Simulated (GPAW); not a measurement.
The system is SnO.

```
CELL_PARAMETERS angstrom
3.81370 0.00000 0.00000
0.00000 3.81370 0.00000
0.00000 0.00000 4.88691
ATOMIC_POSITIONS crystal
Sn 0.50000 0.00000 0.76463
Sn 0.00000 0.50000 0.23537
O 0.00000 0.00000 0.00000
O 0.50000 0.50000 0.00000
```

The cell is a database's computed one.

| Property | Result |
| --- | --- |
| Program | GPAW 26.7.0 |
| Task | relaxation of cell and atoms |
| Functional | PBEsol |
| Dispersion | D3 |
| Potentials or basis | PAW data sets generated in the run's folder for this functional |
| Cutoff | 800 eV |
| Basis | pw |
| k mesh | 5 × 5 × 4 |
| Occupations | fermi-dirac, width 0.05 eV |
| Spin | no spin polarisation |

At the start: pressure -2.2 GPa; volume 17.77 Å³/atom.

Q: How do energy, volume and symmetry change on relaxing?

A: Over 12 steps the energy falls by 9.2 meV/atom and the volume is 16.46 Å³/atom (-7.4 %); space group P4/nmm (No. 129, to 0.05 Å).

The path:
```tsv
step	energy change (eV)	largest force (eV/Å)	pressure (GPa)	volume (Å³)
1	0.0000	0.0240	-2.17	71.08
2	-0.0023	0.0525	-1.97	70.89
3	-0.0155	0.3000	0.26	68.82
4	-0.0178	0.2646	0.37	68.49
5	-0.0231	0.0218	0.13	67.47
6	-0.0238	0.0314	-0.01	67.31
7	-0.0255	0.1202	-0.23	66.93
8	-0.0283	0.1985	-0.41	66.41
9	-0.0324	0.2190	-0.49	65.86
10	-0.0355	0.1354	-0.35	65.67
11	-0.0368	0.0360	-0.11	65.77
12	-0.0369	0.0018	-0.01	65.83
```

Final structure:
```
Sn O
1.0
     3.77793    0.00000    0.00000
     0.00000    3.77793    0.00000
     0.00000    0.00000    4.61213
Sn O
2 2
Direct
  0.50000 0.00000 0.75002
  0.00000 0.50000 0.24998
  0.00000 0.00000 0.00000
  0.50000 0.50000 0.00000
```

Caveat: the real-space grid changes only in steps as the cell moves; pairwise dispersion overbinds metals, which lowers pressure and volume.

Cost: the PBEsol+D3 cell relaxation behind this (4 atoms in its input) took 4.7 min of wall time on one thread of Arm Neoverse V2. The host was shared with other jobs.
